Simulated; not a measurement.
# Al2Pd (Fm-3m): a series of runs

The runs below take Al2Pd through single point, band structure, with PBEsol.

Program: an electronic-structure code. These are calculated values, not measurements. Logs are shortened: lines on timing, memory, paths and dates and some standing lists are left out, and cuts for length are marked.

**1. The structure**

The structure is cubic, space group Fm-3m (No. 225). The conventional cell has a = 5.899 Å, b = 5.899 Å, c = 5.899 Å, α = 90.00°, β = 90.00°, γ = 90.00°. Pd (site symmetry m-3m) is surrounded by 8 Al at 2.55 Å. Around Al (site symmetry -43m) lie 4 Pd at 2.55 Å.

The cell comes from a database or a generator and needn't be the stable form of this composition.

**2. Single point, PBEsol, 16.08 Å³/atom (volume scaled by 0.94)**

Contents of input.yaml:

```yaml
crystal:
  lattice:
    - [0.0, 2.8893240693, 2.8893240693]
    - [2.8893240693, 0.0, 2.8893240693]
    - [2.8893240693, 2.8893240693, 0.0]
  atoms:
    - { symbol: Pd, position: [0.0, 0.0, 0.0] }
    - { symbol: Al, position: [0.75, 0.75, 0.75] }
    - { symbol: Al, position: [0.25, 0.25, 0.25] }
kpoints:
  mp_grid: { grid: [8, 8, 8] }
scf:
  occupations: { method: fermi_dirac, width: 0.05 }
hamiltonian:
  xc: pbesol
  pseudopotentials: { kind: all_electron, lapw: { basis_error: 0.001 } }
output:
  forces: true
  stress: true
  eigenvalues: true
```

Potentials or basis: all-electron LAPW, scalar-relativistic.

On the command line:

```console
$ dft run input.yaml --threads 2 --pin off --max-ram 8192MiB --backend cpu --events-out ev --progress --plain --runs-dir out
```

What it wrote:

```text
Warning: RAYON_NUM_THREADS=2 ignored (pool sized by the plan → 2); use --threads N
LAPW: plane waves up to 8.364 Å⁻¹, error target 1.0e-3 eV per atom; small_component_spin mean_spin; Al in spheres of 1.126 Å, 11 of its electrons in bands, Dirac shells []; Pd in spheres of 1.376 Å, 28 of its electrons in bands, Dirac shells [] (how accurate: hamiltonian.pseudopotentials.lapw.basis_error, Limitations)
Engine: dft, aarch64-unknown-linux-gnu
Pseudopotentials: kind: all_electron
Pseudopotential: Pd, LAPW, valence charge 28, lapw/all_electron/scalar/gaussian/Pd, Koelling and Harmon's equation, gaussian nucleus
Pseudopotential: Al, LAPW, valence charge 11, lapw/all_electron/scalar/gaussian/Al, Koelling and Harmon's equation, gaussian nucleus
Functional definition: PBEsol
  exchange = pbesol_x
  correlation = pbesol_c
Crystal: 3 atoms, lattice volume = 48.241 Å³
Basis set: ecut = 266.5412932348536 eV, 531 PW (Γ), exchange–correlation at level 2
Bands: 30, of which v1, the nominal top of the filled ones, is band 25 counted from 1 (24 counted from 0)
Symmetry: 48 space group operations
Space group: Fm-3m (ITA 225), of the structure as read, at distance tolerance 3.6e-5 Å
k-points: 29 of 512
Non-local potential: Pd, projectors of the file, none
Non-local potential: Al, projectors of the file, none
Initial density: superposition of atomic densities (chi_scale 0.1, normalization cell, long waves kept (reshape's long-wave potential 0.00 eV rms))
Initial wavefunctions: plane waves of lowest kinetic energy (no species holds an atomic orbital)
Functional: x = pbesol(κ = 0.804, μ = 0.12345679012345678), c = pbesol(β = 0.046)
iter 1 solved again at ethr=6.52e-3 eV; its pass at ethr=1.00e-1 eV (dr2=3.26e0 eV) is discarded
SCF iter   1: F=—  HF=-150434.545222 eV  |F-HF|=—  |Δ(HF+E_count)|=         —  Δρ=7.03e-2  dr2=3.27e0  ethr=6.52e-3  ⟨swp⟩=2.0  Hψ=5472  notcnv=0
preconditioner: auto → Kerker (q_TF=auto, 2.745 Å⁻¹)  [metal: Δε(μ)=0.047 eV  Ē_g=8.164 eV  σ=0.050 eV  W_gap=0.23  n_scr=14 (ndim 8)  ℏωp=21.4 eV  f_vac=0.003  D(μ)=2.20/eV (n_scr^D=14)]
SCF iter   2: F=—  HF=-150434.545985 eV  |F-HF|=—  |Δ(HF+E_count)|=   7.63e-4  Δρ=4.28e-2  dr2=1.54e0  ethr=6.52e-3  ⟨swp⟩=3.0  Hψ=2569  notcnv=0
iter 3 solved again at ethr=1.48e-4 eV; its pass at ethr=3.07e-3 eV (dr2=7.39e-2 eV) is discarded
SCF iter   3: F=—  HF=-150431.460526 eV  |F-HF|=—  |Δ(HF+E_count)|=    3.09e0  Δρ=1.21e-2  dr2=7.37e-2  ethr=1.48e-4  ⟨swp⟩=2.0  Hψ=4248  notcnv=0
SCF iter   4: F=—  HF=-150431.428101 eV  |F-HF|=—  |Δ(HF+E_count)|=         —  Δρ=6.71e-3  dr2=1.78e-2  ethr=1.47e-4  ⟨swp⟩=2.0  Hψ=2438  notcnv=0
the basis was enlarged: its passes take 200.5 KiB over the memory plan, 2 of 2 planned eigensolver slots
SCF iter   5: F=—  HF=-150431.427436 eV  |F-HF|=—  |Δ(HF+E_count)|=   6.66e-4  Δρ=2.10e-3  dr2=2.34e-3  ethr=3.56e-5  ⟨swp⟩=2.0  Hψ=2408  notcnv=0
SCF iter   6: F=—  HF=-150431.427126 eV  |F-HF|=—  |Δ(HF+E_count)|=   3.09e-4  Δρ=4.66e-4  dr2=1.76e-4  ethr=4.68e-6  ⟨swp⟩=2.0  Hψ=2407  notcnv=0
SCF iter   7: F=—  HF=-150431.427111 eV  |F-HF|=—  |Δ(HF+E_count)|=   1.51e-5  Δρ=2.95e-4  dr2=6.77e-5  ethr=3.53e-7  ⟨swp⟩=2.0  Hψ=2407  notcnv=0
SCF iter   8: F=—  HF=-150431.427109 eV  |F-HF|=—  |Δ(HF+E_count)|=   2.25e-6  Δρ=8.53e-5  dr2=6.72e-6  ethr=1.35e-7  ⟨swp⟩=2.9  Hψ=2439  notcnv=0
SCF iter   9: F=—  HF=-150431.427108 eV  |F-HF|=—  |Δ(HF+E_count)|=   1.16e-6  Δρ=2.00e-5  dr2=2.61e-7  ethr=1.34e-8  ⟨swp⟩=2.9  Hψ=2453  notcnv=0
SCF iter  10: F=-150431.427108 eV  HF=-150431.427108 eV  |F-HF|=1.60e-8  |Δ(HF+E_count)|=   6.80e-8  Δρ=5.86e-6  dr2=1.70e-8  ethr=5.21e-10  ⟨swp⟩=2.0  Hψ=2407  notcnv=0
SCF 1 converged in 10 iterations: F = -150431.427108 eV  dr2 = 1.70e-8
SCF converged after 10 iterations
Free energy (F): -150431.427108 eV
Harris-Foulkes:  -150431.427108 eV  (|F-HF|=1.60e-8)
Internal energy: -150431.415482 eV  (E = F + TS)
E sigma→0 (E₀):  -150431.421295 eV
Entropy (-TS):   -0.011626 eV (-3.875 meV/atom)
Fermi energy:    13.118364 eV
--- Per-component energies (eV) ---
  E_band       = -4332.178667
  E_kinetic    = 156438.138164
  E_xc         = -4845.109956
  E_electrostatic = -302024.443690  (all electrons and nuclei)
  E_smearing   = -0.011626  (= −TS)
  E_closure    = 0.000000  (closes the sum)
  E_atoms      = -150417.025506  (free atoms, spherical and without spin; not in F)
  Σ components = -150431.427108   (vs F -150431.427108, Δ=0.00e0)
  Basis errors (estimates in eV, not in F): energy 3.7e-4 per atom: plane waves 3.4e-4 (1.9e-4 summed), levels above the bands 8.6e-55, relativity 1.1e-8, radial functions 3.1e-5, core shells 5.5e-8; eigenvalues (radial functions only) 1.5e-6; not estimated: angular momenta, meshes, grids; target (lapw.basis_error) 1.0e-3; muffin-tin radii Al 1.126 Å, Pd 1.376 Å
--- Forces (eV/Å), atoms counted from 1 ---
  atom   1  Pd     0.00000000     0.00000000    -0.00000000
  atom   2  Al     0.00000000     0.00000000     0.00000000
  atom   3  Al     0.00000000    -0.00000000     0.00000000
  max |Σ_I F_I| component: 1.45e-19 eV/Å
--- Stress (GPa, compression-positive) ---
        7.547055       0.000000      -0.000000
        0.000000       7.547055       0.000000
       -0.000000       0.000000       7.547055
  P = ⅓ Tr σ = 7.5471 GPa (75.471 kbar)
--- Band table (eV; the first three rows and the last of 29) ---
  k-point 0: bands = ["-312.6996", "-312.6996", "-312.6996", "-312.6810", "-312.6810", "-89.5351", "-89.5327", "-72.3298", "-51.2176", "-51.2176", "-51.2176", "-51.2089", "-51.2089", "-51.2089", "-38.0967", "-38.0967", "-38.0967", "3.1253", "7.9509", "7.9509", "7.9509", "9.1267", "9.1267", "16.8056", "17.1675", "17.1675", "17.1675", "17.9509", "17.9509", "17.9509"]
  k-point 1: bands = ["-312.6996", "-312.6996", "-312.6996", "-312.6810", "-312.6810", "-89.5350", "-89.5328", "-72.3298", "-51.2173", "-51.2172", "-51.2172", "-51.2092", "-51.2092", "-51.2092", "-38.0972", "-38.0967", "-38.0967", "3.3431", "7.8456", "8.0138", "8.0138", "9.1081", "9.1081", "14.8082", "16.4249", "16.4249", "17.0485", "18.8316", "18.8316", "19.2103"]
  k-point 2: bands = ["-312.6996", "-312.6996", "-312.6996", "-312.6810", "-312.6810", "-89.5348", "-89.5330", "-72.3298", "-51.2164", "-51.2163", "-51.2163", "-51.2102", "-51.2102", "-51.2100", "-38.0984", "-38.0969", "-38.0969", "3.9731", "7.5832", "8.1437", "8.1437", "9.1128", "9.1128", "12.3168", "15.4658", "15.4658", "17.3128", "18.2976", "18.2976", "19.0011"]
  k-point 28: bands = ["-312.6996", "-312.6996", "-312.6996", "-312.6810", "-312.6810", "-89.5339", "-89.5339", "-72.3298", "-51.2192", "-51.2187", "-51.2133", "-51.2133", "-51.2075", "-51.2074", "-38.0990", "-38.0990", "-38.0976", "7.0865", "7.0865", "7.8462", "8.4223", "9.0446", "9.8338", "10.1185", "10.1185", "11.8649", "18.2120", "18.2120", "19.2283", "20.0184"]
```

Wall time 6.8 s (2 threads of Arm Neoverse V1, shared host); peak memory 0.33 GiB.

Results:

```
Free energy            : -150431.4271 eV
Pressure               : 7.5 GPa
Band gap on the k mesh : none (metal or under the smearing width)
```

**3. Single point, PBEsol, 16.42 Å³/atom (volume scaled by 0.96)**

Edit input.yaml of step 2 so:

```diff
@@ -2,5 +2,5 @@
   lattice:
-    - [0.0, 2.8893240693, 2.8893240693]
-    - [2.8893240693, 0.0, 2.8893240693]
-    - [2.8893240693, 2.8893240693, 0.0]
+    - [0.0, 2.9096720923, 2.9096720923]
+    - [2.9096720923, 0.0, 2.9096720923]
+    - [2.9096720923, 2.9096720923, 0.0]
   atoms:
```

Potentials or basis: all-electron LAPW, scalar-relativistic.

On the command line:

```console
$ dft run input.yaml --threads 2 --pin off --max-ram 8192MiB --backend cpu --events-out ev --progress --plain --runs-dir out
```

Run time: 6.5 s. Hardware: 2 threads of Arm Neoverse V1, shared host; peak memory 0.34 GiB.

The run converged. Its results:

```yaml
Free_energy: -150431.4655 eV
Pressure: 4.5 GPa
Band_gap_on_the_k_mesh: none (metal or under the smearing width)
```

**4. Single point, PBEsol, 16.76 Å³/atom (volume scaled by 0.98)**

Edit input.yaml of step 3 so:

```diff
@@ -2,5 +2,5 @@
   lattice:
-    - [0.0, 2.9096720923, 2.9096720923]
-    - [2.9096720923, 0.0, 2.9096720923]
-    - [2.9096720923, 2.9096720923, 0.0]
+    - [0.0, 2.9297394305, 2.9297394305]
+    - [2.9297394305, 0.0, 2.9297394305]
+    - [2.9297394305, 2.9297394305, 0.0]
   atoms:
```

On the command line:

```console
$ dft run input.yaml --threads 2 --pin off --max-ram 8192MiB --backend cpu --events-out ev --progress --plain --runs-dir out
```

Wall time 6.6 s (2 threads of Arm Neoverse V1, shared host); peak memory 0.34 GiB.

Results (log left out):

| Quantity | Value |
| --- | --- |
| Free energy | -150431.4853 eV |
| Pressure | 1.8 GPa |
| Band gap on the k mesh | none (metal or under the smearing width) |

**5. Single point, PBEsol, 17.11 Å³/atom**

Edit input.yaml of step 4 so:

```diff
@@ -2,5 +2,5 @@
   lattice:
-    - [0.0, 2.9297394305, 2.9297394305]
-    - [2.9297394305, 0.0, 2.9297394305]
-    - [2.9297394305, 2.9297394305, 0.0]
+    - [0.0, 2.9495355677, 2.9495355677]
+    - [2.9495355677, 0.0, 2.9495355677]
+    - [2.9495355677, 2.9495355677, 0.0]
   atoms:
```

On the command line:

```console
$ dft run input.yaml --threads 2 --pin off --max-ram 8192MiB --backend cpu --events-out ev --progress --plain --runs-dir out
```

Run time: 6.5 s. Hardware: 2 threads of Arm Neoverse V1, shared host; peak memory 0.34 GiB.

Results (log left out):

```yaml
Free_energy: -150431.4886 eV
Pressure: -0.7 GPa
Band_gap_on_the_k_mesh: none (metal or under the smearing width)
```

**6. Single point, PBEsol, 17.45 Å³/atom (volume scaled by 1.02)**

Edit input.yaml of step 5 so:

```diff
@@ -2,5 +2,5 @@
   lattice:
-    - [0.0, 2.9495355677, 2.9495355677]
-    - [2.9495355677, 0.0, 2.9495355677]
-    - [2.9495355677, 2.9495355677, 0.0]
+    - [0.0, 2.9690694851, 2.9690694851]
+    - [2.9690694851, 0.0, 2.9690694851]
+    - [2.9690694851, 2.9690694851, 0.0]
   atoms:
```

Potentials or basis: all-electron LAPW, scalar-relativistic.

On the command line:

```console
$ dft run input.yaml --threads 2 --pin off --max-ram 8192MiB --backend cpu --events-out ev --progress --plain --runs-dir out
```

Wall time 5.9 s (2 threads of Arm Neoverse V1, shared host); peak memory 0.34 GiB.

Results (log left out):

| Property | Result |
| --- | --- |
| Free energy | -150431.4769 eV |
| Pressure | -2.9 GPa |
| Band gap on the k mesh | none (metal or under the smearing width) |

**7. Single point, PBEsol, 17.79 Å³/atom (volume scaled by 1.04)**

Edit input.yaml of step 6 so:

```diff
@@ -2,5 +2,5 @@
   lattice:
-    - [0.0, 2.9690694851, 2.9690694851]
-    - [2.9690694851, 0.0, 2.9690694851]
-    - [2.9690694851, 2.9690694851, 0.0]
+    - [0.0, 2.9883496973, 2.9883496973]
+    - [2.9883496973, 0.0, 2.9883496973]
+    - [2.9883496973, 2.9883496973, 0.0]
   atoms:
```

On the command line:

```console
$ dft run input.yaml --threads 2 --pin off --max-ram 8192MiB --backend cpu --events-out ev --progress --plain --runs-dir out
```

It took 6 s on 2 threads of Arm Neoverse V1, shared host; peak memory 0.34 GiB.

The run converged. Its results:

| Quantity | Value |
| --- | --- |
| Free energy | -150431.4520 eV |
| Pressure | -4.9 GPa |
| Band gap on the k mesh | none (metal or under the smearing width) |

**8. Single point, PBEsol, 18.13 Å³/atom (volume scaled by 1.06)**

Edit input.yaml of step 7 so:

```diff
@@ -2,5 +2,5 @@
   lattice:
-    - [0.0, 2.9883496973, 2.9883496973]
-    - [2.9883496973, 0.0, 2.9883496973]
-    - [2.9883496973, 2.9883496973, 0.0]
+    - [0.0, 3.007384285, 3.007384285]
+    - [3.007384285, 0.0, 3.007384285]
+    - [3.007384285, 3.007384285, 0.0]
   atoms:
```

On the command line:

```console
$ dft run input.yaml --threads 2 --pin off --max-ram 8192MiB --backend cpu --events-out ev --progress --plain --runs-dir out
```

Wall time 5.7 s (2 threads of Arm Neoverse V1, shared host); peak memory 0.33 GiB.

The run converged. Its results:

```
Free energy            : -150431.4151 eV
Pressure               : -6.6 GPa
Band gap on the k mesh : none (metal or under the smearing width)
```

**9. Band structure, PBEsol**

Contents of input.yaml:

```yaml
crystal:
  lattice:
    - [0.0, 2.9495355677, 2.9495355677]
    - [2.9495355677, 0.0, 2.9495355677]
    - [2.9495355677, 2.9495355677, 0.0]
  atoms:
    - { symbol: Pd, position: [0.0, 0.0, 0.0] }
    - { symbol: Al, position: [0.75, 0.75, 0.75] }
    - { symbol: Al, position: [0.25, 0.25, 0.25] }
kpoints:
  mp_grid: { grid: [8, 8, 8] }
  band_path:
    path:
      - [0.0, 0.0, 0.0]
      - [0.5, 0.0, 0.5]
      - [0.5, 0.25, 0.75]
      - [0.375, 0.375, 0.75]
      - [0.0, 0.0, 0.0]
      - [0.5, 0.5, 0.5]
      - [0.625, 0.25, 0.625]
      - [0.5, 0.25, 0.75]
    npoints: 10
scf:
  occupations: { method: fermi_dirac, width: 0.05 }
hamiltonian:
  xc: pbesol
  pseudopotentials: { kind: all_electron, lapw: { basis_error: 0.002 } }
output:
  forces: true
  stress: true
  eigenvalues: true
```

Potentials or basis: all-electron LAPW, scalar-relativistic.

On the command line:

```console
$ dft run input.yaml --threads 2 --pin off --max-ram 8192MiB --backend cpu --events-out ev --progress --plain --runs-dir out
```

Wall time 7.5 s (2 threads of Arm Neoverse V2, shared host); peak memory 0.3 GiB.

The run converged. Its results:

```
Free energy             : -150431.4878 eV
Pressure                : -0.7 GPa
Band gap along the path : none (metal or under the smearing width)
```

Levels at the corners of the path, in eV from the Fermi level:
| point | band 17 | band 18 | band 19 | band 20 | band 21 | band 22 | band 23 | band 24 |
| --- | --- | --- | --- | --- | --- | --- | --- | --- |
| Γ | -3.72 | -3.72 | 3.18 | 4.01 | 4.01 | 4.01 | 4.54 | 4.54 |
| X | -3.82 | -3.35 | -2.80 | -1.45 | -1.45 | 2.18 | 3.10 | 8.34 |
| W | -3.82 | -3.10 | -2.86 | -2.86 | -1.19 | 4.83 | 4.83 | 6.01 |
| K | -3.69 | -3.67 | -3.18 | -2.10 | -0.58 | 2.68 | 5.38 | 6.67 |
| Γ | -3.72 | -3.72 | 3.18 | 4.01 | 4.01 | 4.01 | 4.54 | 4.54 |
| L | -3.56 | -3.56 | -3.37 | 1.21 | 1.21 | 3.87 | 4.39 | 4.39 |
| U | -3.69 | -3.67 | -3.18 | -2.10 | -0.58 | 2.68 | 5.38 | 6.67 |
| W | -3.82 | -3.10 | -2.86 | -2.86 | -1.19 | 4.83 | 4.83 | 6.01 |

**10. The reference run**

An earlier run on the cell as given: functional PBEsol; potentials or basis all-electron LAPW, scalar-relativistic; cutoff 254 eV (chosen from the basis error); basis error allowed 0.001 eV/atom; k mesh 8 × 8 × 8; occupations fermi-dirac, width 0.05 eV; no spin polarisation.

* Pressure: -0.7 GPa
* Band gap on the k mesh: none (metal or under the smearing width)
* Loewdin charges: Pd +0.69; Al -0.25 e
